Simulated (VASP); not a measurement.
# Surface energy: which EDIFFG is enough?

VASP 6.6.1, surface energy with PBE. Wanted: surface energy within 0.02 J/m²; top spacing change within 0.8 % of the bulk spacing; face levels within 0.05 eV.

How a row was found: one setting at a time is tightened, the rest of the input stays as it is, and the loosest value from which all tighter runs agree with the tightest within half of the tolerance is taken.

In 6 of the 6 materials the top spacing change asks for a tighter value than the surface energy.

| Material | Surface energy: EDIFFG | Top spacing change: EDIFFG | Face levels: EDIFFG |
|---|---|---|---|
| CdSe (slab) | ≤ -0.1 | -0.05 | -0.05 |
| ZnSe (slab) | ≤ -0.1 | -0.05 | -0.05 |
| HfO₂ (slab) | ≤ -0.1 | -0.02 | ≤ -0.1 |
| Sn (slab) | ≤ -0.1 | -0.02 | ≤ -0.1 |
| Pt (slab) | ≤ -0.1 | -0.05 | ≤ -0.1 |
| InAs (slab) | ≤ -0.1 | -0.05 | ≤ -0.1 |

A ≤ means that even the loosest run tried was enough; a > means that the value before the tightest run was still off, so the need isn't settled.

Time and hardware: 6 timed runs behind this (PBE relaxation; inputs of 8 to 16 atoms) took 11 min to 2.2 h of wall time each (median 1.7 h), on 4 to 8 MPI ranks of various AMD EPYC and Intel Xeon processors. The hosts were shared, so the times are rough.
